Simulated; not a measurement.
**Ta₂CS₂: consecutive steps of a trajectory**

Method: DFT PBE+D3(BJ), scalar-relativistic, plane waves, PAW. Settings: plane waves to 420 eV, k-mesh 3×3×2 (shifted by 0.0, 0.0, 0.5 steps), Fermi–Dirac smearing 0.37 eV. The mesh is coarse. Spin–orbit coupling is left out, which can shift energies with elements as heavy as these. No spin polarisation.

20 atoms, starting at 1.12 times the perfect crystal's volume (space group P-3m1); Langevin thermostat at 4300 K (friction 0.02 fs⁻¹), fixed cell; 77 steps of 2 fs. The run is short and not equilibrated.

Positions in Å, velocities in 0.01 Å/fs, forces in eV/Å; dE is the potential energy from the first frame shown.

```xyz
20
Lattice="3.3787 -5.8521 0.0000 3.3787 5.8521 0.0000 0.0000 0.0000 8.7752" Properties=species:S:1:pos:R:3:v100:R:3:forces:R:3 pbc="T T T" time_fs=52.00 dE_eV=0.0000 T_K=5450
Ta    3.0862   -2.1336    7.5483   -0.6104    0.4219   -0.6843    0.3159    0.2674    0.1420
Ta    1.8403    0.9408    7.6736    0.5839    0.2321    0.1261   -4.0458   -1.7469    0.7555
Ta    4.7684    0.7500    7.0960   -0.5710   -0.7646    0.1303    1.0137   -0.8287    2.8187
Ta    3.2154    3.4414    7.6148   -0.2219   -0.3286    0.5659    1.2081    5.3801   -0.5379
Ta    1.6592   -1.0061    1.4615   -0.0456    0.6841   -0.2461   -0.3688    2.1107   -2.8064
Ta    3.1435   -3.9752    1.0792   -0.5690    0.1031   -0.0620    1.2203    0.4299   -0.2799
Ta    3.3259    2.0638    1.1840   -0.2072   -0.1750   -0.1937    0.0917   -2.7476    2.8335
Ta    5.0837   -0.5459    1.4058    0.2226   -0.8327   -0.3566   -0.5851   -2.5586   -2.7072
C     1.7209    2.9237    0.1748   -3.8413    1.5369    0.5298   -2.6214   -0.2753   -0.7896
C     3.2370   -0.2801   -0.0633    1.3705   -0.2648    3.0500    1.1927    1.5325    1.1437
C    -0.1005    0.0386   -0.0811    0.2074    1.1739   -1.3862   -0.1646   -1.2233    0.7551
C     1.5120   -3.2266   -0.1297    1.7571   -0.5221   -1.7372    0.6840    1.4137    0.3601
S     1.5846   -0.9870    5.9711   -0.3019    2.6942   -0.5348   -0.7067   -0.7936    1.0996
S     3.3161   -4.1295    5.9723   -1.2651   -2.2730   -2.0898   -0.5571    0.0512    0.2318
S     3.0250    1.9512    5.9113   -0.2544   -1.0000    0.3993    1.1860   -1.0027   -2.3765
S     4.5969   -1.3366    5.8298   -0.6842   -1.7917    0.8964    1.6178    1.1702    0.3450
S     3.1390   -2.2027    2.6518    0.2826    0.0204   -0.4934    1.9584    1.3860    2.1752
S     1.7314    1.3602    3.1928   -0.3411    2.0328   -2.2613   -0.0573   -1.2260   -2.6782
S     4.9265    1.1571    2.9850    2.2387   -0.4794    1.6297   -0.0479    0.2279   -0.5304
S     3.3828    4.4301    3.0025   -0.0093   -1.3453   -0.3462   -1.3340   -1.5671    0.0458
20
Lattice="3.3787 -5.8521 0.0000 3.3787 5.8521 0.0000 0.0000 0.0000 8.7752" Properties=species:S:1:pos:R:3:v100:R:3:forces:R:3 pbc="T T T" time_fs=54.00 dE_eV=-0.0822 T_K=4953
Ta    3.0769   -2.1249    7.5357   -0.3189    0.4528   -0.5702    0.3693    0.3104    0.2474
Ta    1.8514    0.9434    7.6753    0.5271    0.0300    0.0496   -4.1441   -1.8132    1.0477
Ta    4.7552    0.7344    7.1008   -0.7465   -0.7913    0.3479    1.2930   -0.8049    2.8250
Ta    3.2114    3.4356    7.6234   -0.1880   -0.2477    0.2928    0.8625    5.2594   -0.3650
Ta    1.6593   -0.9915    1.4562    0.0524    0.7704   -0.2737   -0.3642    1.9853   -2.5563
Ta    3.1314   -3.9741    1.0779   -0.6375    0.0034   -0.0643    1.3520    0.3683   -0.3158
Ta    3.3223    2.0618    1.1800   -0.1489   -0.0227   -0.2166    0.0037   -2.4695    2.5185
Ta    5.0889   -0.5605    1.3989    0.2987   -0.6274   -0.3317   -0.6944   -2.3043   -2.5108
C     1.6431    2.9454    0.1826   -3.8482    0.6136    0.2304   -1.5319   -0.5227   -0.9749
C     3.2559   -0.2891   -0.0041    0.4889   -0.6227    2.8128    0.8744    1.6986    0.4916
C    -0.1064    0.0602   -0.1031   -0.7949    0.9718   -0.7972   -0.1383   -1.4456    0.8640
C     1.5437   -3.2368   -0.1619    1.3565   -0.5021   -1.4542    0.0613    1.3247    0.6454
S     1.5801   -0.9346    5.9611   -0.1515    2.5350   -0.4673   -0.6554   -1.1490    1.1583
S     3.2974   -4.1761    5.9312   -0.6056   -2.3811   -2.0087   -0.5627    0.3238    0.5708
S     3.0252    1.9358    5.9175    0.2704   -0.5345    0.2100    1.2230   -0.7283   -2.4894
S     4.5836   -1.3716    5.8417   -0.6390   -1.6984    0.2842    1.7945    1.2951    0.1306
S     3.1440   -2.2000    2.6451    0.2123    0.2489   -0.1740    1.7717    1.5589    2.1818
S     1.7260    1.4049    3.1447   -0.1947    2.4251   -2.5492   -0.0198   -1.4328   -2.4879
S     4.9711    1.1532    3.0093    2.2166    0.0852    0.7925   -0.3295    0.0693   -0.9629
S     3.3763    4.3992    2.9935   -0.6353   -1.7419   -0.5606   -1.1651   -1.5234   -0.0181
20
Lattice="3.3787 -5.8521 0.0000 3.3787 5.8521 0.0000 0.0000 0.0000 8.7752" Properties=species:S:1:pos:R:3:v100:R:3:forces:R:3 pbc="T T T" time_fs=56.00 dE_eV=-0.0197 T_K=5032
Ta    3.0707   -2.1141    7.5227   -0.3060    0.6247   -0.7352    0.4089    0.3093    0.3851
Ta    1.8630    0.9432    7.6754    0.6311   -0.0449   -0.0389   -4.2663   -1.7733    1.2311
Ta    4.7408    0.7192    7.1085   -0.6905   -0.7324    0.4291    1.5623   -0.7733    2.7606
Ta    3.2086    3.4306    7.6285   -0.0935   -0.2580    0.2236    0.5174    5.1216   -0.1868
Ta    1.6613   -0.9761    1.4504    0.1497    0.7695   -0.3093   -0.4161    1.7990   -2.2623
Ta    3.1191   -3.9737    1.0777   -0.5978    0.0343    0.0423    1.4863    0.3447   -0.3525
Ta    3.3206    2.0617    1.1777   -0.0256    0.0188   -0.0151   -0.0708   -2.1959    2.2546
Ta    5.0955   -0.5735    1.3908    0.3633   -0.6726   -0.4812   -0.8242   -2.1263   -2.2549
C     1.5639    2.9530    0.1836   -3.9957    0.1355   -0.1427   -0.5377   -0.6243   -1.1858
C     3.2650   -0.3039    0.0457    0.4106   -0.8393    2.1272    0.6947    1.8746   -0.0983
C    -0.1280    0.0699   -0.1227   -1.3623   -0.0063   -1.1625   -0.0078   -1.5229    0.9321
C     1.5707   -3.2406   -0.1850    1.3045    0.1121   -0.8511   -0.4425    1.2548    0.7784
S     1.5779   -0.8811    5.9545   -0.0676    2.8069   -0.1904   -0.6199   -1.5095    1.1142
S     3.2855   -4.2230    5.8930   -0.5859   -2.2997   -1.8085   -0.6380    0.5357    0.8580
S     3.0253    1.9273    5.9158   -0.2561   -0.3094   -0.3793    1.2643   -0.5330   -2.4751
S     4.5758   -1.4020    5.8415   -0.1420   -1.3401   -0.3024    1.8907    1.4040    0.0184
S     3.1504   -2.1884    2.6473    0.4244    0.9180    0.3818    1.5819    1.6290    2.0668
S     1.7215    1.4535    3.0965   -0.2572    2.4287   -2.2560   -0.0110   -1.6606   -2.2375
S     5.0200    1.1585    3.0228    2.6657    0.4416    0.5428   -0.6083   -0.1220   -1.2182
S     3.3668    4.3647    2.9845   -0.3076   -1.7114   -0.3427   -0.9641   -1.4319   -0.1279
20
Lattice="3.3787 -5.8521 0.0000 3.3787 5.8521 0.0000 0.0000 0.0000 8.7752" Properties=species:S:1:pos:R:3:v100:R:3:forces:R:3 pbc="T T T" time_fs=58.00 dE_eV=0.1229 T_K=4242
Ta    3.0631   -2.1012    7.5093   -0.4471    0.6609   -0.5982    0.5295    0.3380    0.5155
Ta    1.8732    0.9421    7.6734    0.3886   -0.0712   -0.1598   -4.3818   -1.7115    1.4028
Ta    4.7273    0.7066    7.1166   -0.6571   -0.5263    0.3742    1.7898   -0.7190    2.6478
Ta    3.2059    3.4268    7.6329   -0.1770   -0.1250    0.2145    0.2729    4.9750   -0.0855
Ta    1.6632   -0.9610    1.4446    0.0343    0.7356   -0.2724   -0.4820    1.5548   -1.9725
Ta    3.1090   -3.9730    1.0793   -0.4106    0.0430    0.1107    1.6266    0.2572   -0.4433
Ta    3.3203    2.0614    1.1772   -0.0053   -0.0477   -0.0274   -0.0742   -1.9513    1.9813
Ta    5.1012   -0.5859    1.3807    0.2009   -0.5680   -0.5237   -0.9192   -2.0046   -1.9805
C     1.4886    2.9553    0.1684   -3.4662    0.0923   -1.3804    0.3028   -0.6536   -1.2752
C     3.2709   -0.3102    0.0895    0.1680    0.2121    2.2092    0.5909    1.9813   -0.6299
C    -0.1545    0.0614   -0.1456   -1.2742   -0.8389   -1.1141    0.1481   -1.4015    1.0409
C     1.6020   -3.2330   -0.1980    1.7818    0.6424   -0.4447   -1.0316    1.1320    0.8114
S     1.5765   -0.8308    5.9498   -0.0738    2.2052   -0.2861   -0.5954   -1.8405    0.9872
S     3.2760   -4.2687    5.8536   -0.3724   -2.2676   -2.1243   -0.7515    0.7042    1.1054
S     3.0169    1.9210    5.9082   -0.5799   -0.3155   -0.3784    1.3839   -0.3473   -2.3595
S     4.5741   -1.4285    5.8350   -0.0250   -1.3066   -0.3469    1.8986    1.4981   -0.0132
S     3.1593   -2.1734    2.6561    0.4586    0.5851    0.4998    1.3832    1.6628    1.8549
S     1.7131    1.5014    3.0516   -0.5837    2.3525   -2.2236    0.0064   -1.8753   -1.9779
S     5.0681    1.1651    3.0271    2.1340    0.2139   -0.1099   -0.8875   -0.2977   -1.3204
S     3.3624    4.3311    2.9813   -0.1294   -1.6411    0.0252   -0.8095   -1.3011   -0.2893
20
Lattice="3.3787 -5.8521 0.0000 3.3787 5.8521 0.0000 0.0000 0.0000 8.7752" Properties=species:S:1:pos:R:3:v100:R:3:forces:R:3 pbc="T T T" time_fs=60.00 dE_eV=0.3162 T_K=3845
Ta    3.0541   -2.0866    7.4976   -0.4546    0.8004   -0.5790    0.6654    0.4318    0.6698
Ta    1.8783    0.9397    7.6700    0.1176   -0.1619   -0.1825   -4.4429   -1.6773    1.5650
Ta    4.7161    0.6997    7.1234   -0.4608   -0.1601    0.3121    1.9627   -0.6684    2.5292
Ta    3.2024    3.4221    7.6372   -0.1680   -0.3390    0.2132    0.0745    4.8575   -0.0960
Ta    1.6638   -0.9474    1.4418    0.0290    0.6283   -0.0022   -0.4951    1.2854   -1.7328
Ta    3.1001   -3.9724    1.0824   -0.4777    0.0168    0.2056    1.7364    0.2112   -0.6052
Ta    3.3224    2.0603    1.1781    0.2155   -0.0601    0.1087   -0.0187   -1.7774    1.7453
Ta    5.1055   -0.5975    1.3690    0.2364   -0.5929   -0.6470   -1.0068   -1.9032   -1.7271
C     1.4258    2.9478    0.1410   -2.7569   -0.8412   -1.3600    0.9298   -0.5826   -1.2623
C     3.2743   -0.3008    0.1301    0.1714    0.7261    1.8117    0.5183    1.9776   -1.0986
C    -0.1776    0.0429   -0.1622   -1.0213   -0.9886   -0.5469    0.2917   -1.1977    1.1165
C     1.6303   -3.2101   -0.2048    0.9982    1.6276   -0.2299   -1.5817    0.8656    0.8695
S     1.5685   -0.7910    5.9412   -0.7178    1.7731   -0.5724   -0.5489   -2.0958    0.8778
S     3.2673   -4.3127    5.8136   -0.5004   -2.1267   -1.8690   -0.8805    0.8131    1.3079
S     3.0043    1.9129    5.8987   -0.6766   -0.4864   -0.5587    1.5220   -0.1799   -2.2194
S     4.5718   -1.4576    5.8313   -0.2048   -1.6025   -0.0307    1.9131    1.6270   -0.0728
S     3.1711   -2.1599    2.6712    0.7149    0.7642    1.0008    1.1571    1.7110    1.5716
S     1.7024    1.5488    3.0143   -0.4810    2.3829   -1.4998    0.0330   -2.0786   -1.7414
S     5.1109    1.1703    3.0241    2.1389    0.2961   -0.1916   -1.1549   -0.4488   -1.2907
S     3.3576    4.2993    2.9769   -0.3474   -1.5305   -0.4696   -0.6745   -1.1706   -0.4063
20
Lattice="3.3787 -5.8521 0.0000 3.3787 5.8521 0.0000 0.0000 0.0000 8.7752" Properties=species:S:1:pos:R:3:v100:R:3:forces:R:3 pbc="T T T" time_fs=62.00 dE_eV=0.5186 T_K=3732
Ta    3.0462   -2.0700    7.4865   -0.3386    0.8600   -0.5284    0.7910    0.5550    0.8117
Ta    1.8803    0.9390    7.6667    0.0820    0.0858   -0.1447   -4.4195   -1.6720    1.7235
Ta    4.7096    0.6957    7.1306   -0.1881   -0.2410    0.4003    2.0409   -0.6049    2.3997
Ta    3.1976    3.4133    7.6401   -0.3122   -0.5410    0.0755   -0.1290    4.7921   -0.2058
Ta    1.6649   -0.9320    1.4401    0.0797    0.9055   -0.1703   -0.4241    1.0198   -1.5132
Ta    3.0902   -3.9717    1.0857   -0.5075    0.0477    0.1175    1.7551    0.2800   -0.8120
Ta    3.3266    2.0599    1.1815    0.2137    0.0137    0.2297    0.0717   -1.6569    1.5797
Ta    5.1106   -0.6104    1.3560    0.2656   -0.6951   -0.6535   -1.1062   -1.7661   -1.4381
C     1.3803    2.9226    0.1149   -1.7578   -1.6559   -1.2514    1.3555   -0.3518   -1.2400
C     3.2820   -0.2852    0.1603    0.5900    0.8311    1.1797    0.4012    1.9106   -1.4388
C    -0.1952    0.0223   -0.1665   -0.7296   -1.0525    0.1239    0.4344   -0.9790    1.1015
C     1.6447   -3.1756   -0.2155    0.4201    1.7893   -0.8240   -1.8676    0.4512    1.0875
S     1.5567   -0.7522    5.9373   -0.4683    2.0948    0.1752   -0.5018   -2.3578    0.7202
S     3.2599   -4.3493    5.7770   -0.2431   -1.5314   -1.7786   -1.0003    0.8614    1.4634
S     2.9922    1.9031    5.8857   -0.5295   -0.4906   -0.7383    1.6629   -0.0598   -2.0333
S     4.5717   -1.4877    5.8269    0.1957   -1.3961   -0.4094    1.9081    1.7581   -0.1237
S     3.1881   -2.1462    2.6926    0.9763    0.6073    1.1255    0.8820    1.7706    1.1936
S     1.6909    1.5917    2.9876   -0.6736    1.9022   -1.1732    0.0624   -2.2746   -1.5657
S     5.1500    1.1792    3.0214    1.7677    0.5916   -0.0811   -1.4040   -0.6414   -1.2386
S     3.3502    4.2639    2.9658   -0.3824   -2.0051   -0.6459   -0.5128   -1.0347   -0.4717
20
Lattice="3.3787 -5.8521 0.0000 3.3787 5.8521 0.0000 0.0000 0.0000 8.7752" Properties=species:S:1:pos:R:3:v100:R:3:forces:R:3 pbc="T T T" time_fs=64.00 dE_eV=0.7122 T_K=3635
Ta    3.0395   -2.0531    7.4747   -0.3336    0.8330   -0.6464    0.9819    0.7052    0.8898
Ta    1.8807    0.9396    7.6632   -0.0346   -0.0268   -0.2102   -4.2707   -1.6340    1.8691
Ta    4.7061    0.6916    7.1380   -0.1630   -0.1719    0.3365    2.0470   -0.5106    2.2675
Ta    3.1914    3.4048    7.6405   -0.3148   -0.3158   -0.0364   -0.3414    4.7337   -0.3615
Ta    1.6671   -0.9159    1.4355    0.1389    0.7030   -0.2910   -0.2962    0.8030   -1.3199
Ta    3.0805   -3.9705    1.0861   -0.4674    0.0757   -0.0747    1.6783    0.4020   -1.0046
Ta    3.3306    2.0605    1.1857    0.1869    0.0491    0.1946    0.1910   -1.5366    1.4065
Ta    5.1133   -0.6242    1.3406    0.0131   -0.6782   -0.8808   -1.1261   -1.6112   -1.0931
C     1.3385    2.8937    0.0859   -2.3937   -1.2106   -1.6422    1.7225   -0.0728   -1.1962
C     3.3020   -0.2689    0.1854    1.3870    0.7934    1.3116    0.1130    1.8469   -1.7368
C    -0.2045    0.0028   -0.1645   -0.1888   -0.8851    0.0718    0.5531   -0.7718    1.0380
C     1.6512   -3.1388   -0.2411    0.2224    1.8448   -1.6944   -2.0145   -0.0757    1.4996
S     1.5437   -0.7136    5.9420   -0.8270    1.7632    0.2864   -0.4811   -2.6308    0.4616
S     3.2541   -4.3741    5.7479   -0.3316   -0.9542   -1.1365   -1.0888    0.8663    1.5641
S     2.9855    1.8957    5.8673   -0.1324   -0.2459   -1.0987    1.7585   -0.0062   -1.7522
S     4.5748   -1.5149    5.8196    0.1118   -1.3213   -0.3148    1.8769    1.8701   -0.1551
S     3.2062   -2.1336    2.7205    0.8254    0.6512    1.6457    0.5869    1.8259    0.7427
S     1.6774    1.6282    2.9599   -0.6764    1.7399   -1.5842    0.0689   -2.4684   -1.4100
S     5.1792    1.1924    3.0197    1.1425    0.7215   -0.0876   -1.5953   -0.8601   -1.2158
S     3.3453    4.2224    2.9464   -0.1056   -2.1430   -1.2968   -0.3637   -0.8749   -0.4936
```

Question: What is the next frame? The thermostat's random kicks make it one of many possible.

Answer:
```xyz
20
Lattice="3.3787 -5.8521 0.0000 3.3787 5.8521 0.0000 0.0000 0.0000 8.7752" Properties=species:S:1:pos:R:3:v100:R:3:forces:R:3 pbc="T T T" time_fs=66.00 dE_eV=0.9796 T_K=3218
Ta    3.0328   -2.0367    7.4607   -0.3257    0.8129   -0.7602    1.1963    0.8465    0.9710
Ta    1.8789    0.9386    7.6581   -0.1479   -0.0719   -0.2981   -4.0428   -1.5296    2.0123
Ta    4.7030    0.6899    7.1452   -0.1482    0.0025    0.3889    2.0181   -0.4055    2.1481
Ta    3.1842    3.4008    7.6403   -0.4082   -0.0783    0.0229   -0.5558    4.6332   -0.5084
Ta    1.6701   -0.9010    1.4279    0.1668    0.7852   -0.4670   -0.1424    0.6341   -1.1633
Ta    3.0716   -3.9709    1.0858   -0.4249   -0.1164    0.0465    1.5972    0.5474   -1.2325
Ta    3.3331    2.0619    1.1879    0.0624    0.0908    0.0198    0.2979   -1.4308    1.2404
Ta    5.1150   -0.6363    1.3243    0.1553   -0.5346   -0.7489   -1.0590   -1.5208   -0.7319
C     1.2929    2.8690    0.0576   -2.1387   -1.2459   -1.1849    2.1223    0.1785   -1.1625
C     3.3314   -0.2566    0.2051    1.5144    0.4333    0.6345   -0.3463    1.8192   -2.0042
C    -0.2085   -0.0223   -0.1633   -0.2049   -1.6092    0.0332    0.6586   -0.5342    0.9727
C     1.6562   -3.1061   -0.2765    0.2664    1.3828   -1.8141   -2.1656   -0.6415    1.9813
S     1.5345   -0.6798    5.9492   -0.0918    1.6066    0.4212   -0.5039   -2.8727    0.1369
S     3.2449   -4.3914    5.7261   -0.5906   -0.7777   -1.0344   -1.1227    0.8517    1.6056
S     2.9814    1.8933    5.8467   -0.2830    0.0009   -0.9493    1.8108    0.0020   -1.4102
S     4.5778   -1.5408    5.8144    0.1923   -1.2668   -0.2173    1.8897    1.9776   -0.2394
S     3.2206   -2.1228    2.7559    0.6008    0.4340    1.8886    0.3226    1.8691    0.2481
S     1.6660    1.6588    2.9358   -0.4613    1.3201   -0.8312    0.0543   -2.6312   -1.2942
S     5.2031    1.2100    3.0125    1.2457    1.0279   -0.6251   -1.7861   -1.0845   -1.1005
S     3.3440    4.1821    2.9221   -0.0195   -1.8841   -1.1296   -0.2431   -0.7086   -0.4691
```

Cost: 1 run of about 51 core-minutes (earlier runs that led there not counted), on Arm Neoverse V1 (shared hosts).